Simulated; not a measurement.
AlBW: do energies and stresses tell the same story?

These are results of DFT PBE, scalar-relativistic, plane waves, PAW, not measurements.

Plane waves to 420 eV, a k mesh through Γ of 12×12×12 on the computed 6-atom cell and Gaussian smearing (0.10 eV); no spin polarisation.

Relaxed cell: Cmcm, a = 3.220 Å, b = 13.993 Å, c = 3.122 Å, α = 90.00°, β = 90.00°, γ = 90.00°, 6 atoms in the primitive cell. Whether it is the stable form of this composition wasn't checked.

Energies at zero smearing and pressures from the stress tensor, at volumes with shape and atoms relaxed:
```tsv
V (Å³/atom)	E − E(first) (meV/atom)	P (GPa)
10.315	0.00	38.43
10.667	-70.76	26.40
11.018	-117.11	16.15
11.370	-142.69	7.42
11.722	-150.59	0.02
12.073	-143.52	-6.25
12.425	-123.85	-11.49
12.894	-81.66	-17.05
```

Problem. Check P = −dE/dV between neighbouring volumes, and get the bulk modulus from the pressures alone.

Solution. With 1 eV/Å³ = 160.2 GPa:
```tsv
middle V (Å³/atom)	−ΔE/ΔV (GPa)	mean P (GPa)
10.491	32.238	32.411
10.843	21.121	21.270
11.194	11.651	11.783
11.546	3.601	3.718
11.898	-3.221	-3.115
12.249	-8.964	-8.869
12.660	-14.417	-14.270
```

The two differ by 0.17 GPa at most. The mean of two end pressures misses the average over a step by about ΔV² P″/12, up to 0.16 GPa here; with that taken off 0.02 GPa remains. Around V = 11.722 Å³/atom, the two neighbours give B = −V ΔP/ΔV = 11.722 × 13.67 / 0.703 = 227.8 GPa, against B0 = 225.2 GPa from the Birch–Murnaghan fit of the energies.

Spin–orbit coupling is left out, which can shift energies with elements as heavy as these.

Wall times with 6 atoms in the input, where recorded: PBE cell relaxation, 3 min; PBE fixed-volume relaxation (7 runs), 3.2 to 3.9 min each; PBE single point, 3.6 min. They ran on one thread of Arm Neoverse V1. Launch command: `dft run input.yaml --threads 1 --pin off --max-ram 2560MiB --backend cpu --events-out ev --progress --plain --runs-dir out`. Each time covers all that its run computed. The hosts were shared with other jobs. The program was a development build.
